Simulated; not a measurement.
The system is In.

```
CELL_PARAMETERS angstrom
-1.62547 1.62547 2.47370
1.62547 -1.62547 2.47370
1.62547 1.62547 -2.47370
ATOMIC_POSITIONS crystal
In 0.00000 0.00000 0.00000
```

| Item | Value |
| --- | --- |
| Program | unnamed code |
| Task | relaxation of cell and atoms |
| Functional | RPBE |
| Dispersion | D3(BJ) |
| Potentials or basis | built-in PAW |
| Cutoff | 420 eV (not typed: the program's choice for these potentials) |
| k mesh | 11 × 11 × 11 |
| Occupations | fermi-dirac, width 0.05 eV |
| Spin | no spin polarisation |

At the start: volume 26.14 Å³/atom.

How do energy, volume and symmetry change on relaxing?

It ends after 12 steps and the volume is 20.10 Å³/atom (-23.1 %); space group I4/mmm (No. 139, to 0.05 Å).

Step by step:
| step | energy change (eV) | largest force (eV/Å) | volume (Å³) |
| --- | --- | --- | --- |
| 1 | 0.0000 | 0.0000 | 26.14 |
| 2 | -0.2746 | 0.0000 | 22.70 |
| 3 | -0.3649 | 0.0000 | 20.10 |
| 4 | -0.3655 | 0.0000 | 20.14 |
| 5 | -0.3656 | 0.0000 | 20.16 |
| 6 | -0.3658 | 0.0000 | 20.15 |
| 7 | -0.3664 | 0.0000 | 20.14 |
| 8 | -0.3708 | 0.0000 | 20.07 |
| 9 | -0.3725 | 0.0000 | 20.17 |
| 10 | -0.3737 | 0.0000 | 20.11 |
| 11 | -0.3737 | 0.0000 | 20.10 |
| 12 | -0.3723 | 0.0000 | 20.10 |

Final structure:
```
In
1.0
    -1.55918    1.55918    2.06753
     1.55918   -1.55918    2.06753
     1.55918    1.55918   -2.06753
In
1
Direct
  0.00000 0.00000 0.00000
```

Caveat: the volume moved by over 15 %; the plane-wave basis is chosen anew once the cell has moved, so the energies of steps on either side of that aren't comparable; the volume moved by -23 % from the deposited cell, more than functionals usually miss; pairwise dispersion overbinds metals, which lowers pressure and volume; the PAW data sets come from PBE, with cores solved anew for the run's functional, which leaves a small shift of forces and pressure.

The RPBE+D3(BJ) cell relaxation behind this took 26 s on 2 threads of Arm Neoverse N1, with a peak memory of 0.34 GiB. The command was `dft run input.yaml --threads 2 --pin off --max-ram 5632MiB --backend cpu --events-out ev --progress --plain --runs-dir out`. The host was shared, and the program was a development build.
